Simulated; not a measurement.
SiNi3: equation of state with PBEsol

SiNi3:

```
CELL_PARAMETERS angstrom
3.54200 0.00000 0.00000
0.00000 3.54200 0.00000
0.00000 0.00000 3.54200
ATOMIC_POSITIONS crystal
Ni 0.50000 0.50000 0.00000
Ni 0.50000 0.00000 0.50000
Ni 0.00000 0.50000 0.50000
Si 0.00000 0.00000 0.00000
```

| Item | Value |
| --- | --- |
| Program | unnamed code |
| Task | equation of state |
| Functional | PBEsol |
| Potentials or basis | all-electron LAPW, scalar-relativistic |
| Basis error allowed | 0.002 eV/atom |
| k mesh | 8 × 8 × 8 |
| Occupations | fermi-dirac, width 0.05 eV |
| Spin | collinear spin, ferromagnetic start |
| Starting moments | [1.0, 1.0, 1.0, 0.0] μB |

The equilibrium volume is 10.36 Å³/atom (rough: see the caveat) and the bulk modulus is 241 GPa (rough).

Energy against volume, from the lowest point:
| volume (Å³/atom) | energy (meV/atom) |
| --- | --- |
| 10.443 | 0.00 |
| 10.665 | 5.75 |
| 10.887 | 17.56 |
| 11.109 | 34.71 |
| 11.331 | 56.60 |
| 11.554 | 82.65 |
| 11.776 | 112.37 |

All runs of the series together: 2 min on 4 threads of Arm Neoverse V1, with other jobs on the host.

Caveat: the minimum lies near or beyond the end of the volumes run; the starting moments weren't kept.
